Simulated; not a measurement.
Be3N2: stationary points along a deformation path

Level of theory: DFT PBE+D3(BJ), scalar-relativistic, plane waves, PAW. Cutoff 420 eV, Γ-centred 12×12×6 k-points, Gaussian smearing of 0.05 eV. No spin polarisation. Energies are free energies at this smearing, counted from the undisturbed cell; pressure is positive in compression.

The starting cell (as given, not relaxed at this level; it stands at -7.5 GPa, and it needn't be the usual structure):

```yaml
crystal:
  lattice:
    - [2.81778, 0.00000, 0.00000]
    - [-1.40889, 2.44027, 0.00000]
    - [0.00000, 0.00000, 4.66702]
  atoms:
    - { symbol: Be, position: [0.00000, 0.00000, 0.00000] }
    - { symbol: Be, position: [0.66667, 0.33333, 0.64963] }
    - { symbol: Be, position: [0.33333, 0.66667, 0.35037] }
    - { symbol: N, position: [0.33333, 0.66667, 0.74706] }
    - { symbol: N, position: [0.66667, 0.33333, 0.25294] }
```

At fixed volume and fractional coordinates, lengths along (0.000, 0.000, 1.000) are scaled against those across it; ρ is that ratio over its starting value. V = 6.418 Å³/atom. Δσ is the stress along the axis less the mean stress across it (compression positive).

```csv
ρ,ΔE (meV/atom),Δσ (GPa),space group
0.800,256.7,83.76,P-3m1
0.850,138.2,62.49,P-3m1
0.920,37.0,32.96,P-3m1
0.960,8.9,16.35,P-3m1
1.000,0.0,-0.09,P-3m1
1.050,13.3,-20.45,P-3m1
1.100,51.2,-40.66,P-3m1
1.200,191.6,-80.70,P-3m1
1.300,405.7,-119.89,P-3m1
```

Question: How does the stress give the slope of the energy, and where is the energy stationary?

Answer: Along the path d ln(length) is 2/3 d ln ρ on the axis and −1/3 d ln ρ across it, so dE/d ln ρ = −(2/3) V Δσ: the energy falls with ρ where Δσ is positive. Δσ vanishes or changes sign between ρ = 0.960 and 1.000, a minimum (near 1.00 by linear interpolation). Pairs of stationary points between two samples would go unseen, and could change a minimum read from distant neighbours into a maximum.

Question: Integrate that slope from ρ = 1 to 1.200 by the trapezoid rule.

Answer: With V/N in Å³ and 1 eV/Å³ = 160.2 GPa the slopes at ρ = 1.000, 1.050, 1.100, 1.200 are 2, 546, 1086, 2155 meV/atom per unit of ln ρ. The steps add 13.4 + 38.0 + 141.0 = 192.3 meV/atom, against 191.6 from the energies; the trapezoid rule misses the curvature of the slope within each step.

Forces appear on the atoms along this scan, and letting them relax would lower the energy and soften the response.

Cost: 9 of the runs behind this (PBE+D3(BJ) single point; inputs of 5 atoms) took 1.6 to 2.6 s of wall time each (median 1.9 s), on one thread (processor not recorded). Launch command: `dft run input.yaml --threads 1 --pin off --max-ram 1228MiB --backend cpu --events-out ev --progress --plain --runs-dir out`. The program was a development build.
